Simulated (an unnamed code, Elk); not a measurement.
**AgPt3: Fourier components of the all-electron density**

```
Ag Pt
1.0
     4.00684    0.00000    0.00000
     0.00000    4.00684    0.00000
     0.00000    0.00000    4.00684
Ag Pt
1 3
Direct
  0.00000 0.00000 0.00000
  0.00000 0.50000 0.50000
  0.50000 0.50000 0.00000
  0.50000 0.00000 0.50000
```

Atom numbers follow the list: Ag1, Pt2, Pt3, Pt4.

The cell is the one relaxed in the Materials Project (mp-30353), not relaxed further here; entries there can be hypothetical.

Spin polarisation is left out, and whether a magnetic state lies lower isn't shown here.

No spin–orbit coupling, which matters for the heavy atoms here.

Method: Elk 11.2.3 with local patches, DFT, PBE, all-electron APW+lo, Dirac cores, scalar-relativistic bands.

The runs use a Γ-centred 8×8×8 k mesh, Fermi–Dirac smearing of 0.0816 eV, R·Kmax = 8 on the mean sphere radius, lmax = 10, no spin polarisation; the unnamed code's LAPW agrees with Elk's plain run of this crystal in finding no gap (where the two part, Elk's levels and gaps are left out).

|F| is in electrons for the cell listed above (4 atoms), for atoms at rest (no thermal factor, no anomalous dispersion); h k l refer to that cell's reciprocal vectors, one member of each set of equal d and |F|.

(1) List the first reflections with d and |F|.

(2) What is F(000)?

Answers

(1) 
| h k l | count | d (Å) | sin θ/λ (1/Å) | F modulus (e) |
| --- | --- | --- | --- | --- |
| 0 1 0 | 6 | 4.0068 | 0.125 | 29.68 |
| 0 1 -1 | 12 | 2.8333 | 0.176 | 28.65 |
| 1 -1 -1 | 8 | 2.3134 | 0.216 | 231.29 |
| 2 0 0 | 6 | 2.0034 | 0.250 | 221.55 |
| 1 0 2 | 24 | 1.7919 | 0.279 | 26.58 |
| 2 -1 -1 | 24 | 1.6358 | 0.306 | 25.99 |
| 2 -2 0 | 12 | 1.4166 | 0.353 | 194.43 |
| 2 1 -2 | 24 | 1.3356 | 0.374 | 24.64 |
| 3 0 0 | 6 | 1.3356 | 0.374 | 24.57 |
| 3 0 1 | 24 | 1.2671 | 0.395 | 24.30 |
| 3 1 -1 | 24 | 1.2081 | 0.414 | 180.53 |
| 2 2 2 | 8 | 1.1567 | 0.432 | 176.53 |

(2) The number of electrons in the cell, 281.

Wall-clock times with 4 atoms in the input: unnamed code, 3.1 min on one thread (processor not recorded). Some hosts were shared, so the times are rough. The unnamed code was a development build.
